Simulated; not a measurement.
# BaMg₂Sb₂: frozen-core PAW against all-electron methods

```xyz
5
Lattice="4.7700 0.0000 0.0000 -2.3850 4.1309 0.0000 0.0000 0.0000 8.1000" Properties=species:S:1:pos:R:3 pbc="T T T"
Ba    0.0000    0.0000    0.0000
Mg    0.0000    2.7540    5.0601
Mg    2.3850    1.3770    3.0399
Sb    0.0000    2.7540    2.1708
Sb    2.3850    1.3770    5.9292
```

Atoms are numbered in the order listed.

The cell is COD entry 7221202, as deposited and not checked against the literature; nothing was relaxed.

Spin–orbit coupling is left out, though it moves levels of the heavy atoms by tenths of an eV or more.

Methods: DFT, PBE, PAW with the program's default frozen-core files, scalar-relativistic; DFT, PBE, all-electron PAW with datasets made for the crystal, scalar-relativistic; DFT, PBE, all-electron LAPW, scalar-relativistic.

For PAW: a Γ-centred 8×8×4 k mesh, Fermi–Dirac smearing of 0.05 eV, cutoff 420 eV, no spin polarisation. The crystal-made all-electron datasets (AE datasets) take a cutoff of 240 eV at this cell. LAPW targets a basis error of 0.5 meV/atom. The runs share mesh, smearing and spin set-up. Plane-wave (PAW) pressures include the program's estimate of the Pulay term.

Stress and pressure are positive in compression.

No spin–orbit coupling: at heavy atoms the gradients can be off by tens of per cent for that reason.

Levels count from the top of the valence band.

| quantity | PAW | AE datasets | LAPW |
| --- | --- | --- | --- |
| pressure (GPa) | 1.17 | 1.17 | 1.17 |
| stress xx (GPa) | 1.11 | 1.11 | 1.11 |
| stress zz (GPa) | 1.29 | 1.29 | 1.29 |
| force on Sb4, z (eV/Å) | -0.094 | -0.095 | -0.095 |
| band gap (eV) | 0.867 | 0.866 | 0.866 |
| highest filled level at A (eV) | -0.524 | -0.525 | -0.525 |
| lowest empty level at A (eV) | 1.480 | 1.478 | 1.478 |
| highest filled level at L (eV) | -0.537 | -0.538 | -0.538 |
| lowest empty level at L (eV) | 1.101 | 1.100 | 1.100 |
| field gradient Vzz at Ba1 (10²¹ V/m²) | -1.62 | -1.62 | – |
| field gradient Vzz at Sb4 (10²¹ V/m²) | -1.29 | -1.29 | – |

Time and hardware: 3 timed runs behind this (inputs of 5 atoms) took 27 to 46 s of wall time each, on 2 threads (processor not recorded). The program was a development build.
